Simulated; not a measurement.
# LiGa5O8: Field gradients at the nuclei

The cell is a Materials Project structure (computed, not necessarily an observed phase), taken as it stands.

```cif
data_LiGa5O8
_symmetry_space_group_name_H-M 'Pmna'
_symmetry_Int_Tables_number 53
_cell_length_a 5.8677
_cell_length_b 5.7745
_cell_length_c 8.1897
_cell_angle_alpha 90.000
_cell_angle_beta 90.000
_cell_angle_gamma 90.000
loop_
_atom_site_label
_atom_site_type_symbol
_atom_site_symmetry_multiplicity
_atom_site_Wyckoff_symbol
_atom_site_fract_x
_atom_site_fract_y
_atom_site_fract_z
Li Li 2 c 0.5000 0.5000 0.0000
Ga3 Ga 4 h 0.0000 0.7567 0.1164
Ga4 Ga 2 b 0.0000 0.0000 0.5000
Ga5 Ga 4 g 0.7500 0.2695 0.2500
O13 O 4 h 0.0000 0.9810 0.7432
O14 O 8 i 0.7377 0.2407 0.0116
O15 O 4 h 0.5000 0.4910 0.2542
```

One atom of each set is listed.

Computed with an electronic-structure code: DFT, r2SCAN, plane waves and PAW, scalar-relativistic, 500 eV cutoff, Γ-centred 4×4×3 k-points, Fermi–Dirac smearing 0.02 eV.

Conventions: |V_zz| ≥ |V_yy| ≥ |V_xx|, η = (V_xx − V_yy)/V_zz, C_Q = eQV_zz/h.

⁶Li: I = 1, Q = -0.8080 mb; ⁶⁹Ga: I = 3/2, Q = 171.0 mb; 17O: I = 5/2, Q = -25.58 mb. Q values from Pyykkö, Mol. Phys. 116, 1328 (2018).

```json
{"site": "Li", "atoms": "2", "first shell": "6 O at 2.05–2.08 Å", "V_xx, V_yy, V_zz (10²¹ V/m²)": "-0.052, -0.074, 0.13", "η": "0.17", "C_Q (MHz)": "-0.002"}
{"site": "Ga3", "atoms": "4", "first shell": "4 O at 1.86–1.90 Å", "V_xx, V_yy, V_zz (10²¹ V/m²)": "-1.00, -1.28, 2.28", "η": "0.12", "C_Q (MHz)": "9.43"}
{"site": "Ga4", "atoms": "2", "first shell": "6 O at 1.97–2.00 Å", "V_xx, V_yy, V_zz (10²¹ V/m²)": "-0.35, -2.10, 2.45", "η": "0.72", "C_Q (MHz)": "10.1"}
{"site": "Ga5", "atoms": "4", "first shell": "6 O at 1.95–2.06 Å", "V_xx, V_yy, V_zz (10²¹ V/m²)": "0.95, 1.87, -2.82", "η": "0.33", "C_Q (MHz)": "-11.7"}
{"site": "O13", "atoms": "4", "first shell": "4 Ga at 1.90–2.06 Å; also 1 Ga at 3.32 Å", "V_xx, V_yy, V_zz (10²¹ V/m²)": "-2.53, -3.03, 5.56", "η": "0.09", "C_Q (MHz)": "-3.44"}
{"site": "O14", "atoms": "8", "first shell": "3 Ga at 1.86–1.97 Å, 1 Li at 2.05 Å", "V_xx, V_yy, V_zz (10²¹ V/m²)": "0.44, 7.29, -7.74", "η": "0.89", "C_Q (MHz)": "4.79"}
{"site": "O15", "atoms": "4", "first shell": "3 Ga at 1.86–1.95 Å, 1 Li at 2.08 Å", "V_xx, V_yy, V_zz (10²¹ V/m²)": "0.73, 6.91, -7.65", "η": "0.81", "C_Q (MHz)": "4.73"}
```

At O13 V_zz points along its shortest bond, to Ga (within 2°).

With these PAW files V_zz is typically within 2 to 3 % of all-electron values, but misses above 10 % occur on Li.

Timing: the run behind this (28 atoms in its input) needed 2.6 min on one thread of Arm Neoverse V1. Command: `dft run input.yaml --threads 1 --pin off --max-ram 2560MiB --backend cpu --events-out ev --progress --plain --runs-dir out`. The host was shared, and the program was a development build.
